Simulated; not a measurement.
Se: the effect of functional

Crystal: Se.

```xyz
3
Lattice="4.3662 0.0000 0.0000 -2.1831 3.7812 0.0000 0.0000 0.0000 4.9536" Properties=species:S:1:pos:R:3 pbc="T T T"
Se    1.6910    2.9289    0.0000
Se   -0.4921    0.8523    3.3024
Se    0.9841    0.0000    1.6512
```

Alike in all runs:

```yaml
Program: an electronic-structure code
Task: band structure
Potentials_or_basis: all-electron LAPW, scalar-relativistic
Cutoff: 299 eV (chosen from the basis error)
Basis_error_allowed: 0.002 eV/atom
k_mesh: 7 × 7 × 6
Occupations: fermi-dirac, width 0.05 eV
Spin: no spin polarisation
```

```csv
functional,gap on the mesh (eV),pressure (GPa),largest force (eV/Å)
PBEsol,?,?,?
LDA,1.10,-1.3,0.21
r2SCAN,1.47,1.4,0.06
PBE,1.22,2.8,0.40
```

What does the run with functional PBEsol give?

gap on the mesh 1.14 eV; pressure 0.2 GPa; largest force 0.28 eV/Å.

Caveats: the mesh misses the band edges, which the band path finds closer together.

Wall-clock times with 3 atoms in the input: LDA band structure, 38 s; PBEsol band structure, 39 s; PBE band structure, 41 s; r2SCAN band structure, 43 s. They ran on 2 threads of Arm Neoverse V1. This isn't a like-for-like benchmark. The hosts were shared, so the times are rough. The program was a development build.
